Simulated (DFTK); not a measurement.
# TiAu (P1) in DFTK: single point with PBEsol

Aim: the single point of TiAu with PBEsol.

All numbers are computed with DFTK 0.8.2; they aren't measurements. Logs are shortened: lines on timing, memory, paths and dates and some standing lists are left out, and cuts for length are marked.

## 1. The cell of the first run

The typed cell holds 2 atoms: a = 2.986 Å, b = 2.986 Å, c = 4.554 Å, α = 90.00°, β = 90.00°, γ = 120.00°.

The cell comes from a database or a generator and needn't be the stable form of this composition.

## 2. Single point, PBEsol (atoms moved at random, drawn with an rms of 0.05 Å)

run.jl reads:

```julia
using DFTK
using PseudoPotentialData
using Unitful, UnitfulAtomic
using LinearAlgebra, Printf
include("save.jl")
disable_threading()

# lattice vectors are the columns
lattice = austrip(1u"Å") * [  2.9864759274  -1.4932379637            0.0;
                      0.0   2.5863640209            0.0;
                      0.0            0.0       4.554018]
symbols   = [:Au, :Ti]
positions = [[0.320638, 0.657225, 0.503852],
             [0.014523, 0.013419, -0.006051]]
pseudopotentials = PseudoFamily("dojo.nc.sr.pbesol.v0_4_1.standard.upf")
elements = Dict(s => ElementPsp(s, pseudopotentials) for s in unique(symbols))
atoms    = [elements[s] for s in symbols]

build_model(lattice, positions; symmetries=true) =
    model_DFT(lattice, atoms, positions;
              functionals=PBEsol(),
              temperature=austrip(0.05u"eV"),
              smearing=Smearing.FermiDirac(),
              symmetries)
Ecut  = 42.0  # hartree
kgrid = [10, 10, 6]
tol   = 1e-6
to_GPa = ustrip(uconvert(u"GPa", 1u"hartree/bohr^3"))

model = build_model(lattice, positions)
basis = PlaneWaveBasis(model; Ecut, kgrid)
display(basis)
scfres = self_consistent_field(basis;
                               tol,
                               nbandsalg=AdaptiveBands(model; n_bands_converge=20))
display(scfres.energies)
@printf "Fermi level: %.6f eV\n" ustrip(auconvert(u"eV", something(scfres.εF, NaN)))
forces = compute_forces_cart(scfres)
println("Forces (eV/Å)")
for (s, f) in zip(symbols, forces)
    @printf "%-3s %12.6f %12.6f %12.6f\n" s ustrip.(auconvert.(u"eV/Å", f))...
end
stress = compute_stresses_cart(scfres)
println("Stress (GPa)")
display(round.(stress * to_GPa; digits=4))
println("Levels at the first k-point (eV): ", round.(ustrip.(auconvert.(u"eV", scfres.eigenvalues[1][1:scfres.n_bands_converge])); digits=4))
save_scf!(scfres; forces, stress)
```

Potentials or basis: dojo.nc.sr.pbesol.v0_4_1.standard.upf (PBEsol).

On the command line:

```console
$ julia --threads=1 run.jl  # save.jl only writes the numbers to a file and isn't shown; printed stress counts tension as positive; times include loading and compiling
```

Log:

```text
PlaneWaveBasis discretization:

    Ecut                 : 42.0 Ha
    fft_size             : (36, 36, 54), 69984 total points
    kgrid                : MonkhorstPack([10, 10, 6])
    num.   red. kpoints  : 600
    num. irred. kpoints  : 600

    Discretized Model(gga_x_pbe_sol+gga_c_pbe_sol, 3D):
        lattice (in Bohr)    : [5.64362   , -2.82181  , 0         ]
                               [0         , 4.88752   , 0         ]
                               [0         , 0         , 8.60585   ]
        unit cell volume     : 237.38 Bohr³

        atoms                : AuTi
        pseudopot. family    : PseudoFamily("dojo.nc.sr.pbesol.v0_4_1.standard.upf")

        num. electrons       : 31
        spin polarization    : none
        temperature          : 0.0018375 Ha
        smearing             : DFTK.Smearing.FermiDirac()

        terms                : Kinetic()
                               AtomicLocal()
                               AtomicNonlocal()
                               Ewald(nothing)
                               PspCorrection()
                               Hartree()
                               Xc(gga_x_pbe_sol, gga_c_pbe_sol)
                               Entropy()
n     Energy            log10(ΔE)   log10(Δρ)   Diag   Δtime
---   ---------------   ---------   ---------   ----   ------
  1   -205.9666105345                   -0.36    4.3    78.2s
  2   -206.6767611200       -0.15       -0.87    2.0    52.5s
  3   -206.7319181279       -1.26       -1.42    2.6    56.7s
  4   -206.7340037690       -2.68       -1.73    1.3    43.3s
  5   -206.7344123318       -3.39       -2.10    2.0    51.6s
  6   -206.7344551253       -4.37       -2.36    1.1    42.0s
  7   -206.7344756791       -4.69       -2.94    2.0    47.8s
  8   -206.7344767572       -5.97       -3.27    2.0    50.2s
  9   -206.7344768850       -6.89       -3.72    2.0    51.8s
 10   -206.7344769137       -7.54       -4.44    1.6    44.3s
 11   -206.7344769156       -8.72       -4.81    2.9    57.6s
 12   -206.7344769160       -9.47       -5.19    1.4    42.5s
 13   -206.7344769160      -10.34       -5.70    2.0    49.7s
 14   -206.7344769160      -11.10       -6.26    2.2    49.3s
Energy breakdown (in Ha):
    Kinetic             65.7685185
    AtomicLocal         -145.5858697
    AtomicNonlocal      2.8632259
    Ewald               -144.1491797
    PspCorrection       6.1363929
    Hartree             41.9594812
    Xc                  -33.7260098
    Entropy             -0.0010363

    total               -206.734476916010
Fermi level: 11.237811 eV
Forces (eV/Å)
Au      0.090820     0.127766    -0.227623
Ti     -0.090807    -0.127735     0.227673
Stress (GPa)
3×3 StaticArraysCore.SMatrix{3, 3, Float64, 9} with indices SOneTo(3)×SOneTo(3):
 7.7823  0.6289  0.0667
 0.6289  6.2697  0.1173
 0.0667  0.1173  7.4624
Levels at the first k-point (eV): [-94.9493, -46.2988, -46.1438, -46.128, -45.5766, -22.0348, -21.6649, -21.663, 2.5892, 5.1619, 6.5392, 6.5483, 7.4501, 7.551, 10.2883, 11.3184, 12.0475, 12.0688, 13.3852, 13.4929]
```

Run time: 22 min. Hardware: 1 thread of Intel Xeon 6975P-C (Granite Rapids), shared host; peak memory 8 GiB.

What came out:

```yaml
Free_energy: -5625.5317 eV
Pressure: -7.2 GPa
Largest_force: 0.276 eV/Å
Band_gap_on_the_k_mesh: none (metal or under the smearing width)
```

Forces on the atoms (eV/Å):
```
Au   0.091  0.128 -0.228
Ti  -0.091 -0.128  0.228
```

Stress tensor (GPa, compression positive):
```
-7.78 -0.63 -0.07
-0.63 -6.27 -0.12
-0.07 -0.12 -7.46
```

Levels at points of the mesh, in eV from the Fermi level:
```tsv
k point	band 13	band 14	band 15	band 16	band 17	band 18
(0.00, 0.00, 0.00)	-3.79	-3.69	-0.95	0.08	0.81	0.83
(-0.50, 0.00, 0.00)	-2.56	-2.16	-0.56	-0.41	0.62	2.24
(0.00, -0.50, 0.00)	-2.56	-2.30	-0.78	-0.44	0.61	2.20
(-0.50, -0.50, 0.00)	-2.56	-2.25	-0.70	-0.44	0.61	2.20
(0.00, 0.00, -0.50)	-4.71	-3.78	-3.76	-0.14	1.06	1.10
(-0.50, 0.00, -0.50)	-2.57	-1.54	-1.35	0.61	0.80	1.35
(0.00, -0.50, -0.50)	-2.57	-1.46	-1.11	0.38	0.78	1.37
(-0.50, -0.50, -0.50)	-2.57	-1.48	-1.20	0.46	0.79	1.37
```

The run has no spin-orbit coupling, so splittings on Au are missing.
